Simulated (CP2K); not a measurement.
# GaAs (F-43m) in CP2K: further runs

The runs below take GaAs through band structure, with PBEsol, RPBE.

All numbers are computed with CP2K 2026.2; they aren't measurements. Logs are shortened: lines on timing, memory, paths and dates and some standing lists are left out, and cuts for length are marked.

**Measured values to compare with.**

“Evidence of valence band perturbations in GaAsN/GaAs(001): A combined variable-angle spectroscopic ellipsometry and modulated photoreflectance investigation”, 2008, arxiv:0805.2212 reports, for a bulk crystal of GaAs at 300 K: band gap 1.412 ± 0.01 eV (direct); band gap 1.418 ± 0.005 eV (direct).

The runs below are set against these values where they give the same quantity.

## (1) The crystal as given

Symmetry: F-43m, No. 216, cubic system. The conventional cell has a = 5.654 Å, b = 5.654 Å, c = 5.654 Å, α = 90.00°, β = 90.00°, γ = 90.00°. As (site symmetry -43m) is surrounded by 4 Ga at 2.45 Å. Ga (site symmetry -43m) has 4 As at 2.45 Å as nearest neighbours.

## (2) Band structure, PBEsol

gaas_bands.inp

```
&GLOBAL
  PROJECT gaas_bands
  RUN_TYPE ENERGY_FORCE
  PRINT_LEVEL LOW
&END GLOBAL
&FORCE_EVAL
  METHOD QS
  STRESS_TENSOR ANALYTICAL
  &DFT
    BASIS_SET_FILE_NAME BASIS_MOLOPT_UZH
    POTENTIAL_FILE_NAME POTENTIAL_UZH
    &MGRID
      CUTOFF 450
      REL_CUTOFF 60
      NGRIDS 4
    &END MGRID
    &QS
      METHOD GPW
      EPS_DEFAULT 1.0E-10
    &END QS
    &KPOINTS
      SCHEME MONKHORST-PACK 8 8 8
      GAMMA_CENTERED T
      SYMMETRY T
      SYMMETRY_BACKEND SPGLIB
    &END KPOINTS
    &SCF
      SCF_GUESS ATOMIC
      EPS_SCF 1.0E-6
      MAX_SCF 100
      ADDED_MOS 10
      CHOLESKY OFF
      EPS_EIGVAL 1.0E-7
      &DIAGONALIZATION ON
        ALGORITHM STANDARD
      &END DIAGONALIZATION
      &MIXING ON
        METHOD BROYDEN_MIXING
        ALPHA 0.4
        BETA 1.5
        NBUFFER 8
      &END MIXING
      &SMEAR ON
        METHOD FERMI_DIRAC
        ELECTRONIC_TEMPERATURE [K] 580.226
      &END SMEAR
    &END SCF
    &XC
      &XC_FUNCTIONAL
        &GGA_X_PBE_SOL
        &END GGA_X_PBE_SOL
        &GGA_C_PBE_SOL
        &END GGA_C_PBE_SOL
      &END XC_FUNCTIONAL
    &END XC
    &PRINT
      &KPOINTS ON
      &END KPOINTS
      &MULLIKEN ON
      &END MULLIKEN
      &MO ON
        ENERGIES T
        OCCUPATION_NUMBERS T
        &EACH
          QS_SCF 0
        &END EACH
        ADD_LAST NUMERIC
      &END MO
      &BAND_STRUCTURE
        FILE_NAME bands.bs
        ADDED_MOS 6
        &KPOINT_SET
          UNITS B_VECTOR
          NPOINTS 8
          SPECIAL_POINT GAMMA 0.00000000 0.00000000 0.00000000
          SPECIAL_POINT X 0.50000000 0.00000000 0.50000000
          SPECIAL_POINT W 0.50000000 0.25000000 0.75000000
          SPECIAL_POINT K 0.37500000 0.37500000 0.75000000
          SPECIAL_POINT GAMMA 0.00000000 0.00000000 0.00000000
          SPECIAL_POINT L 0.50000000 0.50000000 0.50000000
          SPECIAL_POINT U 0.62500000 0.25000000 0.62500000
          SPECIAL_POINT W 0.50000000 0.25000000 0.75000000
          SPECIAL_POINT L 0.50000000 0.50000000 0.50000000
          SPECIAL_POINT K 0.37500000 0.37500000 0.75000000
        &END KPOINT_SET
        &KPOINT_SET
          UNITS B_VECTOR
          NPOINTS 8
          SPECIAL_POINT U 0.62500000 0.25000000 0.62500000
          SPECIAL_POINT X 0.50000000 0.00000000 0.50000000
        &END KPOINT_SET
      &END BAND_STRUCTURE
    &END PRINT
  &END DFT
  &SUBSYS
    &CELL
      A 3.9977696088 0.0000000000 0.0000000000
      B 1.9988848044 3.4621700397 0.0000000000
      C 1.9988848044 1.1540566799 3.2641652169
      PERIODIC XYZ
    &END CELL
    &COORD
      SCALED
      As  0.7500000000 0.7500000000 0.7500000000
      Ga  0.0000000000 0.0000000000 0.0000000000
    &END COORD
    &KIND As
      BASIS_SET TZVP-MOLOPT-PBE-GTH-q5
      POTENTIAL GTH-PBE-q5
    &END KIND
    &KIND Ga
      BASIS_SET TZVP-MOLOPT-PBE-GTH-q13
      POTENTIAL GTH-PBE-q13
    &END KIND
    &PRINT
      &ATOMIC_COORDINATES ON
      &END ATOMIC_COORDINATES
      &CELL ON
      &END CELL
      &SYMMETRY ON
      &END SYMMETRY
    &END PRINT
  &END SUBSYS
  &PRINT
    &FORCES ON
    &END FORCES
    &STRESS_TENSOR ON
    &END STRESS_TENSOR
  &END PRINT
&END FORCE_EVAL
```

Potentials or basis: POTENTIAL_UZH As GTH-PBE-q5, Ga GTH-PBE-q13; TZVP-MOLOPT-PBE-GTH basis.

Command:

```console
$ OMP_NUM_THREADS=1 cp2k.psmp -i gaas_bands.inp -o gaas_bands.out
```

gaas_bands.out:

```text

 CP2K| version string:                                       CP2K version 2026.2
 CP2K| Input file name                                            gaas_bands.inp

 GLOBAL| Force Environment number                                              1
 GLOBAL| Basis set file name                                    BASIS_MOLOPT_UZH
 GLOBAL| Potential file name                                       POTENTIAL_UZH
 GLOBAL| MM Potential file name                                     MM_POTENTIAL
 GLOBAL| Coordinate file name                                      __STD_INPUT__
 GLOBAL| Method name                                                        CP2K
 GLOBAL| Project name                                                 gaas_bands
 GLOBAL| Run type                                                   ENERGY_FORCE
 GLOBAL| FFT library                                                       FFTW3
 GLOBAL| Diagonalization library                                       ScaLAPACK
 GLOBAL| Cholesky decomposition library                                ScaLAPACK
 GLOBAL| DGEMM library                                                      BLAS
 GLOBAL| Direct generalized diagonalization requested                          F
 GLOBAL| Matrix multiplication library                                 ScaLAPACK
 GLOBAL| Global print level                                                  LOW
 GLOBAL| Total number of message passing processes                             1
 GLOBAL| Number of threads for this process                                    1
 GLOBAL| CPU model name                                                  UNKNOWN

 CELL| Volume [angstrom^3]:                                            45.179174
 CELL| Vector a [angstrom]:       3.998     0.000     0.000   |a| =     3.997770
 CELL| Vector b [angstrom]:       1.999     3.462     0.000   |b| =     3.997770
 CELL| Vector c [angstrom]:       1.999     1.154     3.264   |c| =     3.997770
 CELL| Angle (b,c), alpha [degree]:                                    60.000000
 CELL| Angle (a,c), beta  [degree]:                                    60.000000
 CELL| Angle (a,b), gamma [degree]:                                    60.000000
 CELL| Numerically orthorhombic:                                              NO
 CELL| Periodicity                                                           XYZ

 CELL_REF| Volume [angstrom^3]:                                        45.179174
 CELL_REF| Vector a [angstrom     3.998     0.000     0.000   |a| =     3.997770
 CELL_REF| Vector b [angstrom     1.999     3.462     0.000   |b| =     3.997770
 CELL_REF| Vector c [angstrom     1.999     1.154     3.264   |c| =     3.997770
 CELL_REF| Angle (b,c), alpha [degree]:                                60.000000
 CELL_REF| Angle (a,c), beta  [degree]:                                60.000000
 CELL_REF| Angle (a,b), gamma [degree]:                                60.000000
 CELL_REF| Numerically orthorhombic:                                          NO
 CELL_REF| Periodicity                                                       XYZ

[... 9 lines left out ...]

  Total number of            - Atomic kinds:                                   2
                             - Atoms:                                          2
                             - Shell sets:                                     2
                             - Shells:                                        17
                             - Primitive Cartesian functions:                 10
                             - Cartesian basis functions:                     58
                             - Spherical basis functions:                     51

  Maximum angular momentum of the orbital basis functions:                     3

 MODULE QUICKSTEP: ATOMIC COORDINATES IN ANGSTROM

   Atom Kind Element         X             Y             Z       Z(eff)     Mass
      1    1 As   33      5.996654      3.462170      2.448124   5.0000  74.9216
      2    2 Ga   31      0.000000      0.000000      0.000000  13.0000  69.7230

 Crystal Symmetry Information
       International Symbol:                                               F-43m
       Point Group Symbol:                                                  -43m
       Schoenflies Symbol:                                                  Td^2
       Number of Symmetry Operations:                                         24

 SCF PARAMETERS         Density guess:                                    ATOMIC
[... 9 lines left out ...]
                        --------------------------------------------------------
                        level_shift [a.u.]:                             0.000000
                        added MOs                                        10    0
                        --------------------------------------------------------
[... 25 lines left out ...]
[... 31 lines left out ...]
    10 Broy./Diag. 0.40E+00    2.5     0.00000513       -80.7545207156 -5.45E-05
    11 Broy./Diag. 0.40E+00    2.5     0.00004206       -80.7545067400  1.40E-05
    12 Broy./Diag. 0.40E+00    2.5     0.00000321       -80.7544916273  1.51E-05
    13 Broy./Diag. 0.40E+00    2.5     0.00000141       -80.7544840877  7.54E-06
    14 Broy./Diag. 0.40E+00    2.5     0.00000046       -80.7544829694  1.12E-06

  *** SCF run converged in    14 steps ***

  Electronic density on regular grids:        -17.9999999663        0.0000000337
  Core density on regular grids:               17.9999999977       -0.0000000023
  Total charge density on r-space grids:        0.0000000314
  Total charge density g-space grids:           0.0000000314

  Overlap energy of the core charge distribution:               0.00000000546787
  Self energy of the core charge distribution:               -110.84104255844619
  Core Hamiltonian energy:                                     32.25164993293404
  Hartree energy:                                               9.44352574943563
  Exchange-correlation energy:                                -11.60861330763284
  Electronic entropic energy:                                  -0.00000279113869
  Fermi energy:                                                 0.16487955342719

  Total energy:                                               -80.75448296937046
  Total energy (extrapolated to T->0):                        -80.75448157380112

 MO| EIGENVALUES AND OCCUPATION NUMBERS FOR K POINT 1
 MO|
 MO|  Index      Eigenvalue [a.u.]        Eigenvalue [eV]             Occupation
 MO|      1              -0.386968             -10.529930               2.000000
 MO|      2              -0.383631             -10.439143               2.000000
 MO|      3              -0.383631             -10.439142               2.000000
 MO|      4              -0.381189             -10.372692               2.000000
 MO|      5              -0.381189             -10.372692               2.000000
 MO|      6              -0.262039              -7.130449               2.000000
[... 344 lines left out ...]
 MO|     18               0.751293              20.443732               0.000000
 MO|     19               0.791170              21.528837               0.000000
 MO| Sum:                                                              18.000000
 MO| E(Fermi):            0.164880 a.u.          4.486601 eV
 MO| Band gap:            0.175697 a.u.          4.780971 eV

 [... the levels of further k-points ...]

 !-----------------------------------------------------------------------------!
                     Mulliken Population Analysis

 #  Atom  Element  Kind  Atomic population                           Net charge
       1     As       1          4.591004                              0.408996
       2     Ga       2         13.408996                             -0.408996
 # Total charge                             18.000000                  0.000000

 !-----------------------------------------------------------------------------!

 KPOINTS| Band Structure Calculation
 KPOINTS| Number of k-point sets                                               2
 KPOINTS| Number of added MOs/bands                                            6
 KPOINTS| Number of k-points in set    1                                      73
 KPOINTS| In units of b-vector [2pi/Bohr]
 KPOINTS| Special point     1       GAMMA     0.000000     0.000000     0.000000
 KPOINTS| Special point     2           X     0.500000     0.000000     0.500000
 KPOINTS| Special point     3           W     0.500000     0.250000     0.750000
 KPOINTS| Special point     4           K     0.375000     0.375000     0.750000
 KPOINTS| Special point     5       GAMMA     0.000000     0.000000     0.000000
 KPOINTS| Special point     6           L     0.500000     0.500000     0.500000
 KPOINTS| Special point     7           U     0.625000     0.250000     0.625000
 KPOINTS| Special point     8           W     0.500000     0.250000     0.750000
 KPOINTS| Special point     9           L     0.500000     0.500000     0.500000
 KPOINTS| Special point    10           K     0.375000     0.375000     0.750000
 KPOINTS| Number of k-points in set    2                                       9
 KPOINTS| In units of b-vector [2pi/Bohr]
 KPOINTS| Special point     1           U     0.625000     0.250000     0.625000
 KPOINTS| Special point     2           X     0.500000     0.000000     0.500000

 ENERGY| Total FORCE_EVAL ( QS ) energy [hartree]            -80.754482222240227

 FORCES| Atomic forces [hartree/bohr]
 FORCES|   Atom     x               y               z               |f|
 FORCES|      1 -3.05663795E-05 -1.76325802E-05 -1.24934081E-05   3.74338976E-05
 FORCES|      2 -2.33212123E-05 -1.34747455E-05 -9.50546289E-06   2.85622396E-05
 FORCES| Sum    -5.38875918E-05 -3.11073257E-05 -2.19988710E-05
 FORCES| Total atomic force                                       6.59961256E-05

 STRESS| Analytical stress tensor [bar]
 STRESS|                        x                   y                   z
 STRESS|      x        1.68644942094E+04   1.35548890117E+02   9.55931436910E+01
 STRESS|      y        1.35548890117E+02   1.67082302442E+04   5.54757425131E+01
 STRESS|      z        9.55931436910E+01   5.54757425131E+01   1.66693946088E+04
 STRESS| 1/3 Trace                                             1.67473730208E+04
 STRESS| Determinant                                           4.69652345201E+12

 STRESS| Eigenvectors and eigenvalues of the analytical stress tensor [bar]
 STRESS|                        1                   2                   3
 STRESS| Eigenvalues   1.66298271802E+04   1.66303863850E+04   1.69819054971E+04
 STRESS|      x          -0.353834387785     -0.456741900448      0.816203444244
 STRESS|      y           0.864437128279      0.173521881395      0.471845957839
 STRESS|      z          -0.357140976749      0.872511887055      0.333426648117
```

Run time: 41 s. Hardware: 1 thread of Arm Neoverse V2, shared host; peak memory 0.31 GiB.

What came out:

| Property | Result |
| --- | --- |
| Free energy | -2197.4412 eV |
| Pressure | 1.7 GPa |
| Band gap on the k mesh | 0.38 eV, direct |
| Band gap along the path | 0.38 eV, direct |
| Mulliken charges | As +0.41; Ga -0.41 e |

Levels at the corners of the path, in eV from the valence-band top:
```tsv
point	band 5	band 6	band 7	band 8	band 9	band 10	band 11	band 12	band 13	band 14
Γ	-14.64	-12.80	0.00	0.00	0.00	0.38	3.63	3.63	3.63	8.89
X	-14.63	-10.24	-6.94	-2.74	-2.74	1.29	1.51	10.14	10.14	10.90
W	-14.64	-10.18	-6.75	-3.63	-3.45	4.56	4.63	5.34	5.92	11.11
K	-14.64	-10.28	-6.75	-3.97	-2.32	1.81	4.55	7.88	8.05	8.64
Γ	-14.64	-12.80	0.00	0.00	0.00	0.38	3.63	3.63	3.63	8.89
L	-14.64	-11.00	-6.76	-1.18	-1.18	0.85	4.55	4.55	7.72	10.73
U	-14.64	-10.28	-6.75	-3.97	-2.32	1.81	4.55	7.88	8.05	8.64
W	-14.64	-10.18	-6.75	-3.63	-3.45	4.56	4.63	5.34	5.92	11.11
L	-14.64	-11.00	-6.76	-1.18	-1.18	0.85	4.55	4.55	7.72	10.73
K	-14.64	-10.28	-6.75	-3.97	-2.32	1.81	4.55	7.88	8.05	8.64
U	-14.64	-10.28	-6.75	-3.97	-2.32	1.81	4.55	7.88	8.05	8.64
X	-14.63	-10.24	-6.94	-2.74	-2.74	1.29	1.51	10.14	10.14	10.90
```

Caveat: Mulliken charges move with the basis; the potentials were made for another functional, which shifts forces and pressure; the basis of atomic orbitals isn't converged, which shifts pressures, moduli and gaps.

## (3) Band structure, RPBE

Changes to gaas_bands.inp since step 2:

```diff
@@ -49,6 +49,6 @@
       &XC_FUNCTIONAL
-        &GGA_X_PBE_SOL
-        &END GGA_X_PBE_SOL
-        &GGA_C_PBE_SOL
-        &END GGA_C_PBE_SOL
+        &GGA_X_RPBE
+        &END GGA_X_RPBE
+        &GGA_C_PBE
+        &END GGA_C_PBE
       &END XC_FUNCTIONAL
@@ -73,3 +73,3 @@
           UNITS B_VECTOR
-          NPOINTS 8
+          NPOINTS 10
           SPECIAL_POINT GAMMA 0.00000000 0.00000000 0.00000000
@@ -87,3 +87,3 @@
           UNITS B_VECTOR
-          NPOINTS 8
+          NPOINTS 10
           SPECIAL_POINT U 0.62500000 0.25000000 0.62500000
@@ -119,4 +119,2 @@
       &END CELL
-      &SYMMETRY ON
-      &END SYMMETRY
     &END PRINT
```

Potentials or basis: POTENTIAL_UZH As GTH-PBE-q5, Ga GTH-PBE-q13; TZVP-MOLOPT-PBE-GTH basis.

Command:

```console
$ OMP_NUM_THREADS=1 cp2k.psmp -i gaas_bands.inp -o gaas_bands.out
```

Wall time 47 s (1 thread of Arm Neoverse V2, shared host); peak memory 0.31 GiB.

The run converged. Its results:

| Property | Result |
| --- | --- |
| Free energy | -2203.5149 eV |
| Pressure | 5.1 GPa |
| Band gap on the k mesh | 0.57 eV, direct |
| Band gap along the path | 0.57 eV, direct |
| Mulliken charges | As +0.31; Ga -0.31 e |

Levels at the corners of the path, in eV from the valence-band top:
| point | band 6 | band 7 | band 8 | band 9 | band 10 | band 11 | band 12 | band 13 |
| --- | --- | --- | --- | --- | --- | --- | --- | --- |
| Γ | -12.72 | 0.00 | 0.00 | 0.00 | 0.57 | 3.79 | 3.79 | 3.79 |
| X | -10.25 | -6.79 | -2.67 | -2.67 | 1.58 | 1.76 | 10.26 | 10.26 |
| W | -10.19 | -6.61 | -3.50 | -3.32 | 4.66 | 4.84 | 5.54 | 6.21 |
| K | -10.28 | -6.60 | -3.83 | -2.25 | 2.07 | 4.73 | 8.09 | 8.17 |
| Γ | -12.72 | 0.00 | 0.00 | 0.00 | 0.57 | 3.79 | 3.79 | 3.79 |
| L | -10.98 | -6.61 | -1.14 | -1.14 | 1.07 | 4.72 | 4.72 | 8.13 |
| U | -10.28 | -6.60 | -3.83 | -2.25 | 2.07 | 4.73 | 8.09 | 8.17 |
| W | -10.19 | -6.61 | -3.50 | -3.32 | 4.66 | 4.84 | 5.54 | 6.21 |
| L | -10.98 | -6.61 | -1.14 | -1.14 | 1.07 | 4.72 | 4.72 | 8.13 |
| K | -10.28 | -6.60 | -3.83 | -2.25 | 2.07 | 4.73 | 8.09 | 8.17 |
| U | -10.28 | -6.60 | -3.83 | -2.25 | 2.07 | 4.73 | 8.09 | 8.17 |
| X | -10.25 | -6.79 | -2.67 | -2.67 | 1.58 | 1.76 | 10.26 | 10.26 |

Caveat: Mulliken charges move with the basis; the potentials were made for another functional, which shifts forces and pressure; the basis of atomic orbitals isn't converged, which shifts pressures, moduli and gaps; the run breaks the cell's symmetry a little.

## (4) Comparison with measurements

Step 2. Measured gap of GaAs: 1.412 eV (direct; 300 K; “Evidence of valence band perturbations in GaAsN/GaAs(001): A combined variable-angle spectroscopic ellipsometry and modulated photoreflectance investigation”, 2008, arxiv:0805.2212). This calculation gives 0.38 eV (-1.03 eV). So large a miss can be the level of theory's own, or it may mean another phase, state or a wrong row. 3 values of this kind are on record (1.412 to 1.51 eV); this one was drawn at random among those near their median, those with a stated uncertainty first. Spin-orbit coupling on As, Ga is left out. The value is that of PBEsol in an atomic basis (POTENTIAL_UZH As GTH-PBE-q5, Ga GTH-PBE-q13; TZVP-MOLOPT-PBE-GTH basis), whose error adds to the functional's,, without temperature or zero-point motion. Semilocal functionals fall short of measured gaps as a rule.

Step 3. Measured gap of GaAs: 1.418 eV (direct; 300 K; “Evidence of valence band perturbations in GaAsN/GaAs(001): A combined variable-angle spectroscopic ellipsometry and modulated photoreflectance investigation”, 2008, arxiv:0805.2212). This calculation gives 0.57 eV (-0.85 eV). 3 values of this kind are on record (1.412 to 1.51 eV); this one was drawn at random among those near their median, those with a stated uncertainty first. Spin-orbit coupling on As, Ga is left out. The value is that of RPBE in an atomic basis (POTENTIAL_UZH As GTH-PBE-q5, Ga GTH-PBE-q13; TZVP-MOLOPT-PBE-GTH basis), whose error adds to the functional's,, without temperature or zero-point motion. Semilocal functionals fall short of measured gaps as a rule.
